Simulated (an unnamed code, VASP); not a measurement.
# MgZnO2 in VASP and in the unnamed code

The input INCAR:

```
ALGO = Fast
EDIFF = 1E-6
ENCUT = 520
GGA = PE
ISIF = 2
ISMEAR = 0
LASPH = True
LCHARG = False
LREAL = False
LWAVE = False
NBANDS = 21
NELM = 100
PREC = Accurate
SIGMA = 0.05
```

KPOINTS

```
k-points
0
Gamma
  9 9 6
```

File POSCAR:

```
MgZnO2
1.0
    3.3057012125      0.0000000000      0.0000000000
   -1.6528506062      2.9057635457      0.0000000000
    0.0000000000      0.0000000000      5.2091000000
Mg Zn O
1 1 2
Direct
    0.3333333333      0.6666666667      0.4967400000
    0.6666666667      0.3333333333      0.0031840000
    0.3333333333      0.6666666667      0.8827320000
    0.6666666667      0.3333333333      0.3893440000
```

Input for the unnamed code:

```yaml
crystal:
  lattice:
    - [3.3057012125, 0.0, 0.0]
    - [-1.6528506062, 2.9057635457, 0.0]
    - [0.0, 0.0, 5.2091]
  atoms:
    - { symbol: Mg, position: [0.3333333333, 0.6666666667, 0.49674] }
    - { symbol: Zn, position: [0.6666666667, 0.3333333333, 0.003184] }
    - { symbol: O, position: [0.3333333333, 0.6666666667, 0.882732] }
    - { symbol: O, position: [0.6666666667, 0.3333333333, 0.389344] }
basis:
  ecutwfc: 420
kpoints:
  mp_grid: { grid: [9, 9, 6] }
hamiltonian:
  xc: pbe
scf:
  occupations: { method: gaussian, width: 0.05 }
output:
  forces: true
  stress: true
  eigenvalues: true
```

Change from the starting cell: strain +0.0150 x Voigt [0, 1, 0, 0, 0, 0], atoms carried along.

Alike in both runs: task single point; functional PBE; k mesh 9 × 9 × 6; occupations gaussian, width 0.05 eV; no spin polarisation.

|  | VASP | unnamed code |
| --- | --- | --- |
| version | VASP 6.6.1 | unnamed code |
| potentials or method | VASP PAW PBE potentials, release 64 (Mg, Zn, O) | scalar-relativistic, plane waves, PAW |
| plane-wave cutoff (eV) | 520 | 420 |
| valence electrons in the cell | 26 | 34 |

```csv
,VASP,unnamed code,unnamed code less VASP
gap on the k mesh at the Fermi level (eV),1.66,1.68,+0.018
least direct gap on the mesh (eV),1.66,1.68,+0.018
pressure (GPa),-2.2,-2.4,-0.17
largest component of the traceless stress (GPa),1.68,1.64,-0.043
rms of the force components (eV/Å),0.059,0.055,-0.0039
```

Atom by atom the forces differ by 0.025 eV/Å (rms over components). With one functional, cell and mesh, what is left measures potentials, basis and numerics. The two sets of potentials don't hold the same shells in valence.

Caveats: an odd mesh through Γ misses points on the zone boundary, where band edges often lie.
